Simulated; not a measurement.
Runs of the program on HfN. Symmetry: Fm-3m, No. 225, cubic system. Conventional cell: a = 4.512 Å, b = 4.512 Å, c = 4.512 Å, α = 90.00°, β = 90.00°, γ = 90.00°. Hf (site symmetry m-3m) has 6 N at 2.26 Å as nearest neighbours. N (site symmetry m-3m) is surrounded by 6 Hf at 2.26 Å.

```csv
task,level,U,cell,k mesh,cutoff (eV),smearing,basis error allowed,mesh quality,gap on the mesh (eV),pressure (GPa)
relaxation of cell and atoms,r2SCAN,-,relaxed,10 × 10 × 10,-,fermi-dirac 0.05 eV,0.001 eV/atom,not flagged,-,0.0
single point,PBE,-,as given,10 × 10 × 10,344,gaussian 0.026 eV,0.001 eV/atom,not flagged,none,6.7
single point,PBE,-,as given,6 × 6 × 6,302,fermi-dirac 0.02 eV,0.003 eV/atom,coarse,none,(a)
single point,PBE,-,as given,10 × 10 × 10,344,gaussian 0.015 eV,0.001 eV/atom,not flagged,none,6.7
single point,PBE,-,as given,10 × 10 × 10,344,gaussian 0.022 eV,0.001 eV/atom,not flagged,none,6.7
phonons,LDA,-,as given,7 × 7 × 7,368,fermi-dirac 0.05 eV,0.001 eV/atom,coarse,none,-
single point,PBE,-,as given,10 × 10 × 10,344,gaussian 0.03 eV,0.001 eV/atom,not flagged,none,6.7
density of states,PBEsol+U,Hf d U = 4 eV,as given,10 × 10 × 10,343,fermi-dirac 0.05 eV,0.001 eV/atom,not flagged,none,4.0
```

Alike in all rows: potentials or basis all-electron LAPW, scalar-relativistic; no spin polarisation.

Question: Estimate the missing entries.

Answer: (a) 6.5.

Caveats: some runs use coarse meshes; the k mesh is thin for a metal, which can move the energy by tens of meV per atom (some runs); a metal's response needs a denser mesh (some runs); U is the effective U less J, on atomic orbitals that reach past the spheres (some runs); U without spin polarisation on a metal has little footing (some runs).

A k mesh can miss the band edges, and the runs leave out spin-orbit coupling on Hf.

A gap of «none» marks a metal or a gap under the smearing width.

Not every run made on this cell is shown here.

Run times: 8 timed runs behind this took 2.2 to 76 s of wall time each (median 12 s), on one thread of various AMD EPYC, Arm Neoverse and Intel Xeon processors. Of these: PBE single point (5 runs, 2 atoms), 2.2 to 13 s each; LDA phonon run, 40 s; r2SCAN cell relaxation (2 atoms), 76 s. Launch command of the longest: `dft run input.yaml --threads 1 --pin off --max-ram 3072MiB --backend cpu --events-out ev --progress --plain --runs-dir out`. Each time covers all that its run computed. The hosts were shared, and the program was a development build.
